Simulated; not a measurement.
# ScAg2 (I4/mmm): equation of state

How stiff is ScAg2 in PBE, and what volume does it want? The cell is scaled to several volumes.

Program: an electronic-structure code. These are calculated values, not measurements. Logs are shortened: lines on timing, memory, paths and dates and some standing lists are left out, and cuts for length are marked.

### 1 The structure

It takes space group I4/mmm (No. 139, tetragonal). Conventional cell: a = 3.538 Å, b = 3.538 Å, c = 8.926 Å, α = 90.00°, β = 90.00°, γ = 90.00°. Around Ag (site symmetry 4mm) lie 5 Sc at 2.91 to 2.98 Å and 5 Ag at 2.91 to 2.98 Å. Around Sc (site symmetry 4/mmm) lie 10 Ag at 2.91 to 2.98 Å.

The cell comes from a database or a generator and needn't be the stable form of this composition.

### 2 Single point, PBE, 17.51 Å³/atom (volume scaled by 0.94)

The input, input.yaml:

```yaml
crystal:
  lattice:
    - [-1.7330143914, 1.7330143914, 4.3720976828]
    - [1.7330143914, -1.7330143914, 4.3720976828]
    - [1.7330143914, 1.7330143914, -4.3720976828]
  atoms:
    - { symbol: Ag, position: [0.33335719, 0.33335719, 0.0] }
    - { symbol: Ag, position: [0.66664281, 0.66664281, 0.0] }
    - { symbol: Sc, position: [0.0, 0.0, 0.0] }
hamiltonian:
  xc: pbe
  pseudopotentials: { kind: paw }
kpoints:
  mp_grid: { grid: [11, 11, 11] }
scf:
  occupations: { method: fermi_dirac, width: 0.05 }
output:
  forces: true
  stress: true
  eigenvalues: true
  write_density: true
  write_potential: true
  elf: true
  volumetric_format: npy
```

Potentials or basis: built-in PAW.

Launch:

```bash
$ dft run input.yaml --threads 2 --pin off --max-ram 5120MiB --backend cpu --events-out ev --progress --plain --runs-dir out
```

Standard output:

```text
Warning: RAYON_NUM_THREADS=2 ignored (pool sized by the plan → 2); use --threads N
Engine: dft, x86_64-unknown-linux-gnu
Pseudopotentials: kind: paw
Pseudopotential: Ag, paw, valence charge 19, recommended cutoff 420 eV (normal), Ag.paw
Pseudopotential: Sc, paw, valence charge 11, recommended cutoff 420 eV (normal), Sc.paw
Functional definition: PBE
  parameter kappa = 0.804
  parameter beta = 0.06672455060314922
  exchange = pbe_x(kappa = kappa, mu = beta*pi^2/3)
  correlation = pbe_c(beta = beta)
Crystal: 3 atoms, lattice volume = 52.524 Å³
Basis set: ecut = 420 eV, 1039 PW (Γ), exchange–correlation on 72×72×72 points (8 copies of the dense FFT grid, shifted against one another)
Bands: 30, of which v1, the nominal top of the filled ones, is band 25 counted from 1 (24 counted from 0)
Symmetry: 16 space group operations
Space group: I4/mmm (ITA 139), of the structure as read, at distance tolerance 3.7e-5 Å
k-points: 126 of 1331
Non-local potential: Ag, projectors of the file, l = 0: 3, l = 1: 2, l = 2: 2, l = 3: 1
Non-local potential: Sc, projectors of the file, l = 0: 3, l = 1: 2, l = 2: 3, l = 3: 1
PAW form: soft (Blöchl's): semilocal exchange-correlation on the pseudo side does not see the compensation charge
PAW one-centre angular grid: Ag, 590 points (default); XC on 64 Gauss nodes
PAW one-centre angular grid: Sc, 590 points (default); XC on 64 Gauss nodes
Initial density: superposition of atomic densities (neutral atoms: chi_scale 0, normalization atom), corrected by the library's trained network
Initial wavefunctions: pseudopotential atomic-orbital guess
Functional: x = pbe(κ = 0.804, μ = 0.2195149727645171), c = pbe(β = 0.06672455060314922)
SCF iter   1: F=—  HF=-17317.748577 eV  |F-HF|=—  |Δ(HF+E_count)|=         —  Δρ=2.61e-3  dr2=3.81e-3  ethr=1.77e-3  ⟨swp⟩=4.1  Hψ=12303  notcnv=0
preconditioner: auto → Kerker (q_TF=auto, 2.697 Å⁻¹)  [metal: Δε(μ)=0.044 eV  Ē_g=11.559 eV  σ=0.050 eV  W_gap=0.22  n_scr=14 (ndim 8)  ℏωp=28.5 eV  f_vac=0.000  D(μ)=1.04/eV (n_scr^D=2)]
SCF iter   2: F=—  HF=-17317.748741 eV  |F-HF|=—  |Δ(HF+E_count)|=   1.65e-4  Δρ=1.37e-3  dr2=8.22e-4  ethr=7.78e-6  ⟨swp⟩=2.6  Hψ=6474  notcnv=0  defer=17
SCF iter   3: F=—  HF=-17317.748689 eV  |F-HF|=—  |Δ(HF+E_count)|=   5.24e-5  Δρ=3.38e-4  dr2=4.56e-5  ethr=1.68e-6  ⟨swp⟩=2.5  Hψ=5121  notcnv=0  defer=17
SCF iter   4: F=—  HF=-17317.748695 eV  |F-HF|=—  |Δ(HF+E_count)|=   5.52e-6  Δρ=1.04e-4  dr2=4.48e-6  ethr=9.31e-8  ⟨swp⟩=2.4  Hψ=5352  notcnv=0  defer=17
SCF iter   5: F=—  HF=-17317.748694 eV  |F-HF|=—  |Δ(HF+E_count)|=   8.11e-8  Δρ=2.82e-5  dr2=4.99e-7  ethr=9.15e-9  ⟨swp⟩=2.1  Hψ=5724  notcnv=0  defer=17
SCF iter   6: F=-17317.748694 eV  HF=-17317.748694 eV  |F-HF|=2.64e-8  |Δ(HF+E_count)|=   7.48e-9  Δρ=6.93e-6  dr2=4.66e-8  ethr=2.04e-10  ⟨swp⟩=8.5  Hψ=20891  notcnv=0
SCF 1 converged in 6 iterations: F = -17317.748694 eV  dr2 = 4.66e-8
SCF converged after 6 iterations
Free energy (F): -17317.748694 eV
Harris-Foulkes:  -17317.748694 eV  (|F-HF|=2.64e-8)
Internal energy: -17317.739909 eV  (E = F + TS)
E sigma→0 (E₀):  -17317.744301 eV
Entropy (-TS):   -0.008786 eV (-2.929 meV/atom)
Fermi energy:    16.258352 eV
--- Per-component energies (eV) ---
  E_band       = -632.704002
  E_kinetic    = 1318.563290
  E_local      = -5478.767123  (includes V_loc(G=0)·N_el)
  E_nonlocal   = 237.321973
  E_hartree    = 2413.523570
  E_xc         = -477.651516
  E_vxc        = -603.830996  (∫ρ·V_xc dr)
  E_paw        = -8755.522140  (= ΣΔE_a)
  E_vpaw       = -933.037164  (= ΣTr[D̂ρ^β])
  E_aug_tail   = 0.000631  (compensation charges beyond the density's cutoff)
  E_ewald      = -6575.208595
  E_smearing   = -0.008786  (= −TS)
  E_closure    = 0.000000  (closes the sum)
  Σ components = -17317.748694   (vs F -17317.748694, Δ=0.00e0)
--- Forces (eV/Å), atoms counted from 1 ---
  atom   1  Ag    -0.00000000     0.00000000     0.01122899
  atom   2  Ag     0.00000000     0.00000000    -0.01122899
  atom   3  Sc    -0.00000000     0.00000000    -0.00000000
  max |Σ_I F_I| component: 3.82e-17 eV/Å
--- Stress (GPa, compression-positive) ---
        8.872855       0.000000       0.000000
        0.000000       8.872855      -0.000000
       -0.000000      -0.000000       9.232295
  P = ⅓ Tr σ = 8.9927 GPa (89.927 kbar)
--- Band table (eV; the first three rows and the last of 126) ---
  k-point 0: bands = ["-76.4170", "-76.4008", "-39.9151", "-39.8822", "-39.8822", "-39.8386", "-39.8240", "-39.8240", "-33.5153", "-12.1684", "-12.0985", "-12.0985", "8.7271", "10.1565", "10.6133", "10.7673", "10.9779", "11.2377", "11.2413", "11.2413", "11.4610", "11.4610", "12.2236", "15.3596", "16.9844", "17.6534", "17.6534", "18.9747", "19.2311", "22.1595"]
  k-point 1: bands = ["-76.4164", "-76.4013", "-39.9153", "-39.8834", "-39.8812", "-39.8361", "-39.8285", "-39.8240", "-33.5136", "-12.1661", "-12.1083", "-12.1074", "8.9669", "10.2191", "10.6441", "10.6777", "10.9451", "11.0989", "11.2158", "11.2418", "11.4645", "11.6330", "12.2037", "15.5230", "17.0518", "17.4914", "17.5324", "18.8651", "19.7202", "22.1798"]
  k-point 2: bands = ["-76.4148", "-76.4027", "-39.9155", "-39.8869", "-39.8776", "-39.8406", "-39.8302", "-39.8239", "-33.5093", "-12.1605", "-12.1337", "-12.1312", "9.5734", "10.3925", "10.4273", "10.7031", "10.9681", "11.0266", "11.1133", "11.2581", "11.4665", "11.8398", "12.2518", "15.8855", "17.1516", "17.2830", "17.3334", "18.4623", "20.5754", "22.3145"]
  k-point 125: bands = ["-76.4142", "-76.4036", "-39.8920", "-39.8843", "-39.8772", "-39.8718", "-39.8218", "-39.8209", "-33.5128", "-12.1742", "-12.1076", "-12.0967", "9.8712", "9.9007", "10.2398", "10.6660", "10.7906", "10.8540", "11.6063", "11.6699", "11.9270", "11.9577", "12.0482", "12.7514", "17.0018", "18.4725", "18.4842", "18.5789", "18.7928", "21.0363"]
```

It took 6.4 s on 2 threads of Intel Xeon at 2.70GHz, shared host; peak memory 0.49 GiB.

What came out:

```yaml
Free_energy: -17317.7487 eV
Pressure: 9.0 GPa
Largest_force: 0.011 eV/Å
Band_gap_on_the_k_mesh: none (metal or under the smearing width)
```

### 3 Single point, PBE, 17.88 Å³/atom (volume scaled by 0.96)

The input, input.yaml:

```yaml
crystal:
  lattice:
    - [-1.7452191202, 1.7452191202, 4.4028881175]
    - [1.7452191202, -1.7452191202, 4.4028881175]
    - [1.7452191202, 1.7452191202, -4.4028881175]
  atoms:
    - { symbol: Ag, position: [0.33335719, 0.33335719, 0.0] }
    - { symbol: Ag, position: [0.66664281, 0.66664281, 0.0] }
    - { symbol: Sc, position: [0.0, 0.0, 0.0] }
hamiltonian:
  xc: pbe
  pseudopotentials: { kind: paw }
kpoints:
  mp_grid: { grid: [11, 11, 11] }
scf:
  occupations: { method: fermi_dirac, width: 0.05 }
output:
  forces: true
  stress: true
  eigenvalues: true
```

Potentials or basis: built-in PAW.

Launch:

```bash
$ dft run input.yaml --threads 2 --pin off --max-ram 5120MiB --backend cpu --events-out ev --progress --plain --runs-dir out
```

It took 4.8 s on 2 threads of Intel Xeon at 2.70GHz, shared host; peak memory 0.46 GiB.

The run converged. Its results:

```yaml
Free_energy: -17317.8020 eV
Pressure: 6.4 GPa
Largest_force: 0.015 eV/Å
Band_gap_on_the_k_mesh: none (metal or under the smearing width)
```

### 4 Single point, PBE, 18.25 Å³/atom (volume scaled by 0.98)

Edit input.yaml of step 3 so:

```diff
@@ -2,5 +2,5 @@
   lattice:
-    - [-1.7452191202, 1.7452191202, 4.4028881175]
-    - [1.7452191202, -1.7452191202, 4.4028881175]
-    - [1.7452191202, 1.7452191202, -4.4028881175]
+    - [-1.7572554945, 1.7572554945, 4.4332538227]
+    - [1.7572554945, -1.7572554945, 4.4332538227]
+    - [1.7572554945, 1.7572554945, -4.4332538227]
   atoms:
```

Potentials or basis: built-in PAW.

Launch:

```bash
$ dft run input.yaml --threads 2 --pin off --max-ram 5120MiB --backend cpu --events-out ev --progress --plain --runs-dir out
```

Standard output:

```text
Warning: RAYON_NUM_THREADS=2 ignored (pool sized by the plan → 2); use --threads N
basis.fft_grid_basis auto: the FFT boxes are laid along the combinations [[1, 0, 1], [0, 1, 1], [0, 0, 1]] of the cell's own vectors, 3.515, 3.515 and 5.082 Å long. The dense box has 24×24×36 points. Along the cell's own vectors, as sized, it would have 36×36×36, 2.25 times as many. Of the 16 symmetry operations that the crystal satisfies within crystal.symmetry.tolerance (time reversal apart; of a slab, those that keep its plane) the dense box along the cell's own vectors carries 16, and the one as laid loses 12 of those. basis.fft_grid_basis: typed keeps the cell's own vectors: state it where this run's energies or levels are differenced outside the engine with another run's, or held beside a run that keeps those vectors.
[... 9 set-up lines as earlier in the session ...]
Crystal: 3 atoms, lattice volume = 54.759 Å³
Basis set: ecut = 420 eV, 1055 PW (Γ), FFT grids on a1+a3, a2+a3, a3, exchange–correlation on 48×48×72 points (8 copies of the dense FFT grid, shifted against one another)
Bands: 30, of which v1, the nominal top of the filled ones, is band 25 counted from 1 (24 counted from 0)
[... 34 lines left out ...]
  E_vxc        = -602.380498  (∫ρ·V_xc dr)
  E_paw        = -8755.663589  (= ΣΔE_a)
  E_vpaw       = -933.310135  (= ΣTr[D̂ρ^β])
  E_aug_tail   = 0.000642  (compensation charges beyond the density's cutoff)
  E_ewald      = -6484.504477
  E_smearing   = -0.009472  (= −TS)
  E_closure    = 0.000000  (closes the sum)
  Σ components = -17317.838020   (vs F -17317.838020, Δ=0.00e0)
--- Forces (eV/Å), atoms counted from 1 ---
  atom   1  Ag     0.00000000     0.00000000     0.01921564
  atom   2  Ag    -0.00000000    -0.00000000    -0.01921564
  atom   3  Sc    -0.00000000     0.00000000     0.00000000
  max |Σ_I F_I| component: 3.47e-18 eV/Å
--- Stress (GPa, compression-positive) ---
        4.008932       0.000000       0.000000
        0.000000       4.008932      -0.000000
        0.000000      -0.000000       4.004250
  P = ⅓ Tr σ = 4.0074 GPa (40.074 kbar)
--- Band table (eV; the first three rows and the last of 126) ---
  k-point 0: bands = ["-77.1134", "-77.1003", "-40.6060", "-40.5757", "-40.5757", "-40.5411", "-40.5263", "-40.5263", "-34.4583", "-13.0934", "-13.0359", "-13.0359", "8.1374", "9.5612", "9.9646", "10.1170", "10.3201", "10.5591", "10.5591", "10.5705", "10.7584", "10.7584", "11.4717", "14.5883", "16.1367", "16.7915", "16.7915", "18.0190", "18.2412", "21.0831"]
  k-point 1: bands = ["-77.1129", "-77.1007", "-40.6061", "-40.5768", "-40.5751", "-40.5388", "-40.5301", "-40.5262", "-34.4569", "-13.0916", "-13.0442", "-13.0435", "8.3687", "9.6197", "9.9947", "10.0324", "10.2876", "10.4325", "10.5360", "10.5595", "10.7658", "10.9244", "11.4540", "14.7465", "16.2014", "16.6191", "16.6748", "17.9119", "18.7252", "21.1062"]
  k-point 2: bands = ["-77.1117", "-77.1018", "-40.6062", "-40.5797", "-40.5725", "-40.5405", "-40.5333", "-40.5261", "-34.4534", "-13.0869", "-13.0657", "-13.0637", "8.9572", "9.7815", "9.8013", "10.0560", "10.3042", "10.3593", "10.4385", "10.5751", "10.7713", "11.1165", "11.4979", "15.0988", "16.3091", "16.4214", "16.4522", "17.5251", "19.5703", "21.2405"]
  k-point 125: bands = ["-77.1112", "-77.1025", "-40.5848", "-40.5775", "-40.5739", "-40.5683", "-40.5244", "-40.5237", "-34.4564", "-13.0980", "-13.0438", "-13.0346", "9.2862", "9.3202", "9.6235", "10.0181", "10.1389", "10.1980", "10.9045", "10.9614", "11.1987", "11.2270", "11.3101", "11.9715", "16.1582", "17.5342", "17.5586", "17.6466", "17.8504", "20.0689"]
```

Run time: 4.1 s. Hardware: 2 threads of Intel Xeon at 2.70GHz, shared host; peak memory 0.47 GiB.

Results:

- Free energy: -17317.8380 eV
- Pressure: 4.0 GPa
- Largest force: 0.019 eV/Å
- Band gap on the k mesh: none (metal or under the smearing width)

### 5 Single point, PBE, 18.63 Å³/atom

Edit input.yaml of step 4 so:

```diff
@@ -2,5 +2,5 @@
   lattice:
-    - [-1.7572554945, 1.7572554945, 4.4332538227]
-    - [1.7572554945, -1.7572554945, 4.4332538227]
-    - [1.7572554945, 1.7572554945, -4.4332538227]
+    - [-1.7691292026, 1.7691292026, 4.4632091491]
+    - [1.7691292026, -1.7691292026, 4.4632091491]
+    - [1.7691292026, 1.7691292026, -4.4632091491]
   atoms:
```

Launch:

```bash
$ dft run input.yaml --threads 2 --pin off --max-ram 5120MiB --backend cpu --events-out ev --progress --plain --runs-dir out
```

Wall time 4.9 s (2 threads of Intel Xeon at 2.70GHz, shared host); peak memory 0.47 GiB.

The run converged. Its results:

```yaml
Free_energy: -17317.8585 eV
Pressure: 1.9 GPa
Largest_force: 0.024 eV/Å
Band_gap_on_the_k_mesh: none (metal or under the smearing width)
```

### 6 Single point, PBE, 19.00 Å³/atom (volume scaled by 1.02)

Edit input.yaml of step 5 so:

```diff
@@ -2,5 +2,5 @@
   lattice:
-    - [-1.7691292026, 1.7691292026, 4.4632091491]
-    - [1.7691292026, -1.7691292026, 4.4632091491]
-    - [1.7691292026, 1.7691292026, -4.4632091491]
+    - [-1.7808456315, 1.7808456315, 4.492767687]
+    - [1.7808456315, -1.7808456315, 4.492767687]
+    - [1.7808456315, 1.7808456315, -4.492767687]
   atoms:
```

Potentials or basis: built-in PAW.

Launch:

```bash
$ dft run input.yaml --threads 2 --pin off --max-ram 5120MiB --backend cpu --events-out ev --progress --plain --runs-dir out
```

It took 5.2 s on 2 threads of Intel Xeon at 2.70GHz, shared host; peak memory 0.47 GiB.

Results (log left out):

| Property | Result |
| --- | --- |
| Free energy | -17317.8653 eV |
| Pressure | 0.1 GPa |
| Largest force | 0.029 eV/Å |
| Band gap on the k mesh | none (metal or under the smearing width) |

### 7 Single point, PBE, 19.37 Å³/atom (volume scaled by 1.04)

Edit input.yaml of step 6 so:

```diff
@@ -2,5 +2,5 @@
   lattice:
-    - [-1.7808456315, 1.7808456315, 4.492767687]
-    - [1.7808456315, -1.7808456315, 4.492767687]
-    - [1.7808456315, 1.7808456315, -4.492767687]
+    - [-1.7924098882, 1.7924098882, 4.5219423206]
+    - [1.7924098882, -1.7924098882, 4.5219423206]
+    - [1.7924098882, 1.7924098882, -4.5219423206]
   atoms:
@@ -20 +20,5 @@
   eigenvalues: true
+  write_density: true
+  write_potential: true
+  elf: true
+  volumetric_format: npy
```

Launch:

```bash
$ dft run input.yaml --threads 2 --pin off --max-ram 5120MiB --backend cpu --events-out ev --progress --plain --runs-dir out
```

It took 7.7 s on 2 threads of Intel Xeon at 2.70GHz, shared host; peak memory 0.5 GiB.

The run converged. Its results:

- Free energy: -17317.8599 eV
- Pressure: -1.6 GPa
- Largest force: 0.034 eV/Å
- Band gap on the k mesh: none (metal or under the smearing width)

### 8 Single point, PBE, 19.74 Å³/atom (volume scaled by 1.06)

The input, input.yaml:

```yaml
crystal:
  lattice:
    - [-1.8038268195, 1.8038268195, 4.5507452776]
    - [1.8038268195, -1.8038268195, 4.5507452776]
    - [1.8038268195, 1.8038268195, -4.5507452776]
  atoms:
    - { symbol: Ag, position: [0.33335719, 0.33335719, 0.0] }
    - { symbol: Ag, position: [0.66664281, 0.66664281, 0.0] }
    - { symbol: Sc, position: [0.0, 0.0, 0.0] }
hamiltonian:
  xc: pbe
  pseudopotentials: { kind: paw }
kpoints:
  mp_grid: { grid: [11, 11, 11] }
scf:
  occupations: { method: fermi_dirac, width: 0.05 }
output:
  forces: true
  stress: true
  eigenvalues: true
```

Launch:

```bash
$ dft run input.yaml --threads 2 --pin off --max-ram 5120MiB --backend cpu --events-out ev --progress --plain --runs-dir out
```

Wall time 5.6 s (2 threads of Intel Xeon at 2.70GHz, shared host); peak memory 0.48 GiB.

The run converged. Its results:

| Item | Value |
| --- | --- |
| Free energy | -17317.8436 eV |
| Pressure | -3.1 GPa |
| Largest force | 0.040 eV/Å |
| Band gap on the k mesh | none (metal or under the smearing width) |

### 9 Equation of state, PBE

Potentials or basis: built-in PAW.

No new run: the results of the series are fitted here.

What came out:

```
Equilibrium volume                        : 19.01 Å³/atom
Bulk modulus at fixed shape and positions : 89 GPa
Pressure derivative of the bulk modulus   : 5.0
```

Energy against volume, from the lowest point:
| volume (Å³/atom) | energy (meV/atom) |
| --- | --- |
| 17.508 | 38.88 |
| 17.880 | 21.10 |
| 18.253 | 9.11 |
| 18.625 | 2.27 |
| 18.998 | 0.00 |
| 19.370 | 1.81 |
| 19.743 | 7.24 |

Caveat: the cell was scaled at fixed shape and fractional positions, which overstates the stiffness of a crystal with free parameters, most of all of layers and chains.
